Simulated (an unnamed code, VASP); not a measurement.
# Cross-check of Al2O3 between VASP and the unnamed code, part 2 of 2

Wanted: the spread between two codes on one cell, functional and k mesh. The cell is taken from a series of runs on this material, whose earlier steps may have relaxed, scaled, displaced or heated it; both programs get it as it stands.

VASP 6.6.1 and the unnamed code.

So far. Step 2 (VASP: single point, PBEsol, pair 1): The run ends at a pressure of -2.92 GPa, with forces up to 0.15 eV/Å. Step 3 (unnamed code: single point, PBEsol, pair 1): The run ends at a pressure of -2.92 GPa, with forces up to 0.13 eV/Å.

## Step 5: VASP: single point, PBEsol, pair 2

Level of this step: PBEsol; plane waves and PAW (Al, O) (VASP).

With cell and atoms fixed, the geometry can't cause a difference; cores, projectors, grids and the points listed under the comparison can.

Input file INCAR:

```
SYSTEM = Al2O3
PREC = Accurate
ENCUT = 520
EDIFF = 1E-06
NELM = 120
ISMEAR = 0
SIGMA = 0.01
LREAL = .FALSE.
ALGO = Normal
GGA = PS
NBANDS = 18
LORBIT = 11
LWAVE = .FALSE.
LCHARG = .FALSE.
ISIF = 2
LASPH = .TRUE.
GGA_COMPAT = .FALSE.
EFERMI = MIDGAP
KPAR = 2
```

Input file POSCAR:

```
Al2O3
1.0
    2.8843249483      0.0000000000      0.0000000000
   -1.4421624742      2.4978986780      0.0000000000
    0.0000000000      0.0000000000      9.3367544600
Al O
2 3
Direct
    0.0000000000      0.0000000000      0.8515004161
    0.0000000000      0.0000000000      0.1484995839
    0.3333333333      0.6666666667      0.7798739560
    0.6666666667      0.3333333333      0.0000000000
    0.3333333333      0.6666666667      0.2201260440
```

Input file KPOINTS:

```
Automatic mesh
0
Gamma
7 7 2
0 0 0
```

Potentials, in the order of the species: Al and O (PBE family, release 64).

The run is started by

```console
$ mpirun -np 2 vasp_std
```

Numbers of over 12 decimals in the logs are rounded to 6 here.

Output:

```text
[banner, memory and clock lines left out]
running    2 mpi-ranks, on    1 nodes
[...]
[... a notice as in an earlier step ...]

 LDA part: xc-table for (Slater+PW92), standard interpolation
 POSCAR, INCAR and KPOINTS ok, starting setup
[...]
entering main loop
       N       E                     dE             d eps       ncg     rms          rms(c)
DAV:   1     0.126372496203E+03    0.12637E+03   -0.12300E+04   576   0.119E+03
DAV:   2    -0.331629932423E+02   -0.15954E+03   -0.15509E+03   710   0.264E+02
DAV:   3    -0.421710814789E+02   -0.90081E+01   -0.89835E+01   756   0.689E+01
DAV:   4    -0.422632482881E+02   -0.92167E-01   -0.92136E-01   736   0.761E+00
[...]
DAV:  13    -0.381352289871E+02   -0.56539E-04   -0.39986E-04   644   0.165E-01    0.261E-02
DAV:  14    -0.381352176257E+02    0.11361E-04   -0.52422E-05   784   0.762E-02    0.627E-03
DAV:  15    -0.381352177646E+02   -0.13892E-06   -0.94316E-06   684   0.231E-02
   1 F= -.38135218E+02 E0= -.38135218E+02  d E =0.000000E+00
```

From OUTCAR (step 5):

```text
  Total       -1.1206082     -1.1206082     -0.0645145      0.0000000     -0.0000000      0.0000000
  in kB      -26.6900521    -26.6900521     -1.5365734      0.0000000     -0.0000000      0.0000000
  external PRESSURE =     -18.3055592 kB  Pullay stress =       0.0000000 kB

 POSITION                                       TOTAL-FORCE (eV/Angst)
 -----------------------------------------------------------------------------------
      0.00000      0.00000      7.95025         0.000000     -0.000000     -0.031303
      0.00000      0.00000      1.38650         0.000000      0.000000      0.031303
     -0.00000      1.66527      7.28149        -0.000000     -0.000000      0.018966
      1.44216      0.83263      0.00000         0.000000      0.000000      0.000000
     -0.00000      1.66527      2.05526        -0.000000      0.000000     -0.018966
 -----------------------------------------------------------------------------------
    total drift:                                0.000000     -0.000000      0.000000

  FREE ENERGIE OF THE ION-ELECTRON SYSTEM (eV)
  ---------------------------------------------------
  free  energy   TOTEN  =       -38.1352177646 eV

  energy  without entropy=      -38.1352177646  energy(sigma->0) =      -38.13521776

[... 1 part as in an earlier step ...]

[... 2 further parts left out ...]
[key lines of the parts left out:]
E-fermi :   3.1787
```

The run ends at a pressure of -1.83 GPa, with forces up to 0.031 eV/Å.

## Step 6: unnamed code: single point, PBEsol, pair 2

The same cell, functional and mesh now go to the unnamed code, which takes its cutoff from its data sets.

The cell is taken from a series of runs on this material, whose earlier steps may have relaxed, scaled, displaced or heated it; both programs get it as it stands.

Input file input.yaml:

```yaml
crystal:
  lattice:
    - [2.8843249483, 0.0, 0.0]
    - [-1.4421624742, 2.497898678, 0.0]
    - [0.0, 0.0, 9.33675446]
  atoms:
    - { symbol: Al, position: [0.0, 0.0, 0.8515004161] }
    - { symbol: Al, position: [0.0, 0.0, 0.1484995839] }
    - { symbol: O, position: [0.3333333333, 0.6666666667, 0.779873956] }
    - { symbol: O, position: [0.6666666667, 0.3333333333, 0.0] }
    - { symbol: O, position: [0.3333333333, 0.6666666667, 0.220126044] }
kpoints:
  mp_grid: { grid: [7, 7, 2] }
scf:
  occupations: { method: fixed }
hamiltonian:
  xc: pbesol
output:
  forces: false
  stress: false
  efg: { quadrupole_moments_barn: { Al: 0.1466, O: -0.02558 } }
```

The run is started by

```console
$ dft run input.yaml --threads 4 --pin off --max-ram 8192MiB --backend cpu --events-out ev --progress --plain --runs-dir out
```

Output:

```text
[...]
Crystal: 5 atoms, lattice volume = 67.269 Å³
Basis set: ecut = 420 eV, 1315 PW (Γ)
Bands: 17, of which v1, the nominal top of the filled ones, is band 12 counted from 1 (11 counted from 0)
Symmetry: 12 space group operations
[...]
k-points: 16 of 98 (time reversal used)
[...]
atom   3  O  V_zz =    -4.546594   η = 0.0000   by run symmetry: allowed   C_q = +2.8122 MHz
            electrostatic potential = -618.906250 V   contact ρ = none
  atom   4  O  V_zz =    -1.263001   η = 0.0000   by run symmetry: allowed   C_q = +0.7812 MHz
            electrostatic potential = -617.926714 V   contact ρ = none
  atom   5  O  V_zz =    -4.546594   η = 0.0000   by run symmetry: allowed   C_q = +2.8122 MHz
            electrostatic potential = -618.906250 V   contact ρ = none
[key lines of the parts left out:]
SCF converged after 7 iterations
Free energy (F): -2738.249570 eV
Fermi energy:    1.820618 eV
```

The job ended after 0.31 s (4 threads of AMD EPYC 9R45 (Zen 5), shared host; peak memory 0.35 GiB).

## Step 7: Comparison

What differs besides the data sets and the points named for the pairs above, as far as they apply: fixed occupations in the unnamed code, narrow Gaussian smearing in VASP; the cutoff is 420 eV in the unnamed code and 520 eV in VASP. Total energies have different zeros and are not compared.

The two programs side by side:

| quantity | unnamed code | VASP | difference |
| --- | --- | --- | --- |
| gap on the k mesh (eV) | 4.767 | 4.753 | +0.014 |

A gap on the mesh is an upper bound, since the band edges may lie between its points.

## Step 8: Results

- r.m.s. force difference (single point, PBEsol, pair 1): 14 meV/Å
- difference in gap on the k mesh (single point, PBEsol, pair 2): 0.014 eV

**Reading.** The r.m.s. force difference is 14 meV/Å (single point, PBEsol, pair 1), beyond the 12 meV/Å picked in this series as the mark of a large difference. What causes the difference of the single point, PBEsol, pair 1 pair stays open here. 1 further pair of this series is not shown here. How closely two codes agree says nothing of how well the functional describes the real material.

[Lines on the potential files, build, host, timing and source positions are cut from VASP's logs without a mark.]

[Logs are printed without paths, hosts, clocks, repeated set-up lines and the standing remarks that a program may print on its own settings, such as how far it seeks lower states.]

[Hosts, paths, dates, database ids (printed as entryN), source tags and the programs' standing remarks are cut or masked in the printed files.]

[VASP runs that did not converge can be left out without a line of their own.]
